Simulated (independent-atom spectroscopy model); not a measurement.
## YOF: calculated X-ray and electron spectroscopy data

Density 5.234 g/cm³ (from a cell in the Crystallography Open Database); formula mass 124 g/mol; mass fractions Y 71.8 %, O 12.9 %, F 15.3 %.

**Core-loss edges.** Calculated core-loss signals from Born partial cross sections, each subshell integrated from its own tabulated edge; fine structure, white lines and giant resonances are missing. Listed are K, p, d and f edges from 35 to 3200 eV; where a pair is split by more than 0.35 of the window only the lower edge is given, and overlap of windows is ignored.

Conditions: 300 keV beam, collection semi-angle 50 mrad, window 100 eV.

```csv
edge (eV),assignment,relative intensity,cross section (b)
156,"Y M4,5",100.0,45700
299,"Y M2,3",12.4,5660
532,O K,4.0,1810
685,F K,2.4,1110
2080,Y L3,0.48,219
```

**X-ray fluorescence.** Simulated primary fluorescence of a thick homogeneous sample (Sherman equation, xraylib cascade cross sections); no secondary enhancement or detector response. Only a fixed set of main lines is modelled (Kα, Kβ; from Sc Lℓ, Lη, Lα, Lβ1-4,6,15, Lγ1-3; from Gd Mα and Mβ, which are rough), and Siegbahn partners within 80 eV are merged at their weighted mean. Lines under 1 keV or 0.3 % are left out.

Conditions: 40 keV photons, incidence 45°, take-off 45° from the surface.

```csv
energy (keV),assignment,relative intensity,depth (μm)
14.933,"Y Kα1,2",100.0,54
16.734,"Y Kβ1,3",19.7,67
17.013,Y Kβ2,2.8,68
```

The depth is the 1/e sampling depth of each line in this geometry.

**Electron mean free paths.** Calculated: TPP-2M for λ, Dirac partial waves of free atoms for elastic scattering, and the effective attenuation length L = λ(1 − 0.738 ω), ω being the single-scattering albedo. The TPP-2M gap parameter is set to 0, which shortens the paths if the solid is an insulator. Both formulas are extrapolated above 2 keV.

TPP-2M valence count per formula unit: 16; free-electron plasmon energy 23.7 eV.

```csv
energy (eV),inelastic λ (nm),elastic (nm),transport (nm),albedo,attenuation length (nm)
222,0.697,0.395,1.33,0.343,0.520
700,1.47,0.783,4.38,0.252,1.20
1200,2.21,1.09,8.74,0.202,1.88
1400,2.49,1.21,10.7,0.188,2.14
5000,6.96,2.87,68.4,0.092,6.48
8000,10.3,4.06,143,0.067,9.81
8780,11.2,4.34,166,0.063,10.6
10000,12.5,4.77,203,0.058,11.9
```

**Photoelectron survey.** Simulated without chemical shifts from Dirac-Slater cross sections, dipole angular factors and TPP-2M paths; analyser transmission is flat. The TPP-2M gap parameter is set to 0, which shortens the paths if the solid is an insulator. Listed are full shells bound by more than 14 eV, with kinetic energy above 150 eV and area above 1 % of the strongest (a doublet is listed only if both partners pass the cuts on binding and kinetic energy, and then whole if its stronger partner passes 1 %); Auger lines and the 2s levels of N, O and F are left out, and shallow levels are bands in real solids.

Conditions: photon energy 1486.7 eV, 90° between source and analyser.

```
binding energy (eV)  assignment  relative intensity
               23.1     Y 4p3/2                14.8
               24.4     Y 4p1/2                 7.7
               43.8        Y 4s                 8.6
              155.8     Y 3d5/2                73.7
              157.7     Y 3d3/2                50.9
              298.8     Y 3p3/2               100.0
              310.6     Y 3p1/2                50.8
              392.0        Y 3s                42.3
              532.0        O 1s                55.3
              685.4        F 1s                73.8
```
